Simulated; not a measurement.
Rb₃As polymorphs, one row open

Computed with DFT PBE, scalar-relativistic, plane waves, PAW. Settings: cutoff 420 eV, Γ-centred meshes spaced at most about 0.3 Å⁻¹, and about 0.25 Å⁻¹ or finer for metals (2π included), Gaussian smearing. No spin polarisation.

Temperature and zero-point effects are left out. Rows are sorted by volume; energies count from the lowest form computed. Coordination counts Rb atoms around As (those within 1.25 times the shortest such distance or 1.15 times the sum of covalent radii; a plus sign parts nearer from farther groups). The table shows 6 of 9 forms computed.

```tsv
row	form	source	atoms	coordination	V (Å³/atom)	gap on mesh (eV)	ΔE (meV/atom)
1	A15 type, Pm-3n	invented	8	As 12	40.9	0.09	?
2	Pmmn	invented	8	As 12	40.9	0.12	44
3	Na3As type, P6_3/mmc	COD	8	As 5+6	44.8	0	0
4	Ni3Sn (D0_19) type, P6_3/mmc	invented	8	As 6+6	45.6	0	97
5	P2_1/m	invented	8	As 8	57.7	0	33
6	Li3N type, P6/mmm	invented	4	As 8	59.6	0	40
```

The cell of row 1:

```cif
data_structure
_symmetry_space_group_name_H-M 'Pm-3n'
_symmetry_Int_Tables_number 223
_cell_length_a 6.8915
_cell_length_b 6.8915
_cell_length_c 6.8915
_cell_angle_alpha 90.000
_cell_angle_beta 90.000
_cell_angle_gamma 90.000
_cell_volume 327.29
loop_
_atom_site_label
_atom_site_type_symbol
_atom_site_symmetry_multiplicity
_atom_site_Wyckoff_symbol
_atom_site_fract_x
_atom_site_fract_y
_atom_site_fract_z
_atom_site_occupancy
Rb1 Rb 6 d 0.00000 0.75000 0.50000 1
As1 As 2 a 0.00000 0.00000 0.00000 1
```

Question: How far above the lowest form does the open row lie?

Answer: 75 meV/atom, which puts it above row 2 and below row 4. Counting Rb atoms around As, row 1 has As 12 and the lowest form (row 3) has As 5+6.

The lowest form is a structure that the Crystallography Open Database (COD) lists.

Kohn–Sham gaps at this level usually fall short of measured ones. Cells relaxed within their symmetry can be saddle points. Some structure types and database cells were kept out of the candidates from the start, so a known form may be missing.
